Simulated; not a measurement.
Tl2S with phosphorus replacing S: gradients before and after relaxing the atoms

Start: a cell of Tl2S (space group R3) built from a structure deposited in the COD, with all atoms left at the host's positions.

Space group R3:H (No. 146); a = 12.1500, c = 18.1900 Å, γ = 120.00°.

| site | Wyckoff | site symmetry | x | y | z |
| --- | --- | --- | --- | --- | --- |
| Tl1 | 9b | 1 | 0.4590 | 0.8697 | 0.5886 |
| Tl4 | 9b | 1 | 0.8018 | 0.5732 | 0.5698 |
| Tl7 | 9b | 1 | 0.1398 | 0.2386 | 0.5675 |
| Tl10 | 9b | 1 | 0.5740 | 0.7727 | 0.7713 |
| Tl13 | 9b | 1 | 0.2066 | 0.0821 | 0.4179 |
| Tl16 | 9b | 1 | 0.2045 | 0.0791 | 0.7517 |
| S19 | 3a | 3. | 0.0000 | 0.0000 | 0.0365 |
| S20 | 3a | 3. | 0.0000 | 0.0000 | 0.3078 |
| P | 3a | 3. | 0.0000 | 0.0000 | 0.6406 |
| S22 | 9b | 1 | 0.6692 | 0.9963 | 0.3602 |
| S25 | 9b | 1 | 0.3325 | 0.9901 | 0.6467 |

One atom of each set is listed; the run and its k-mesh use a cell of 27 atoms with edges of 9.27, 9.27, 9.27 Å.

Level of theory: DFT, PBE, plane waves and PAW, scalar-relativistic, 420 eV cutoff, Γ-centred 2×2×2 k-points, Fermi–Dirac smearing 0.01 eV, cell charge -1.

The largest force at the start is 0.27 eV/Å. Relaxing the ions at fixed cell moves them by 0.258 Å at most (atom 21, P) and 0.144 Å rms.

```
site  moved (Å)                 first shell before                                            first shell after  V_zz before (10²¹ V/m²)  η before
 Tl1      0.193                 3 S at 2.80–3.00 Å                                           3 S at 2.85–3.03 Å                   -15.76      0.55
 Tl4      0.098                 3 S at 2.84–3.03 Å                                           3 S at 2.87–3.00 Å                   -10.41      0.93
 Tl7      0.094  1 P at 2.85 Å, 2 S at 2.86–3.09 Å  1 P at 2.79 Å, 2 S at 2.94–3.21 Å; also 3 Tl at 3.41–3.51 Å                    -25.3      0.61
Tl10      0.141                 3 S at 2.82–3.02 Å                      3 S at 2.86–3.04 Å; also 1 Tl at 3.40 Å                    12.03      0.77
Tl13      0.067                 3 S at 2.82–2.97 Å                                           3 S at 2.85–3.00 Å                   -14.47      0.73
Tl16      0.207  2 S at 2.84–2.99 Å, 1 P at 2.97 Å                            2 S at 2.85–3.02 Å, 1 P at 2.97 Å                    16.19      0.97
 S19      0.219                6 Tl at 2.82–3.00 Å                                          6 Tl at 2.86–3.03 Å                    -1.45      0.00
   P      0.258                6 Tl at 2.85–2.97 Å                                          6 Tl at 2.79–2.97 Å                     0.63      0.00
 S22      0.118                6 Tl at 2.82–3.09 Å                                          6 Tl at 2.85–3.21 Å                    -1.68      0.21
 S25      0.091                6 Tl at 2.80–3.02 Å                                          6 Tl at 2.85–3.04 Å                    -1.08      0.43
```

Task: What are V_zz and η after the relaxation?

Result: 

| site | V_zz after | η after | change of V_zz |
| --- | --- | --- | --- |
| Tl1 | -13.61 | 0.40 | +2.15 |
| Tl4 | -9.57 | 0.64 | +0.84 |
| Tl7 | -30.7 | 0.43 | -5.48 |
| Tl10 | 10.88 | 0.77 | -1.15 |
| Tl13 | -12.55 | 0.98 | +1.92 |
| Tl16 | 15.38 | 0.87 | -0.81 |
| S19 | -1.22 | 0.00 | +0.23 |
| P | 0.097 | 0.00 | -0.53 |
| S22 | -2.14 | 0.30 | -0.46 |
| S25 | -1.25 | 0.52 | -0.17 |

The largest change of V_zz is on Tl7, from -25.3 to -30.7. In per cent, |V_zz| changes by -14 to +22 on Tl, -16 to +27 on S, -85 on P (all sites that start above 0.5). Where |V_zz| stays above 0.1, η moves most on Tl4, from 0.93 to 0.64. The table leaves out 1 of the 11 sites, with |V_zz| up to 1.41; their tensors move by 0.07 at most along any direction. The statements above cover all sites. The host's own positions weren't relaxed first, so part of the change far from the defect can be the host's relaxation.

The defect repeats with the cell of 27 atoms, so it feels its images: sites between two images don't show the values beside a lone defect, and zeros or small values of η there can come from the images' arrangement. S and Tl carry a gradient in the pure host already, so the values there aren't the defect's effect alone. A uniform background compensates the cell's charge. Spin–orbit coupling is left out, which by the program's warning shifts gradients at and beside heavy atoms such as Tl by some per cent, and by up to a factor of two.
Before: With a gap of 0.5 eV on this mesh, small gradients can still move by 0.1 × 10²¹ V/m² or more as the k-mesh gets denser. The neighbours have not yet relaxed around the defect (largest force 0.27 eV/Å), so a real crystal will differ.
After: The relaxation keeps the site symmetry 3 of the start, so the impurity can move only along its axis; a start off the site could end lower. With a gap of 0.8 eV on this mesh, small gradients can still move by 0.1 × 10²¹ V/m² or more as the k-mesh gets denser.

Timing: of two timed runs behind this (inputs of 27 atoms), the shorter took 4.3 min of wall time and the longer 12 min, on one thread of AMD EPYC 7571. Launch command: `dft run input.yaml --threads 1 --pin off --max-ram 3072MiB --backend cpu --events-out ev --progress --plain --runs-dir out`. The machines were shared with other jobs. The program was a development build.
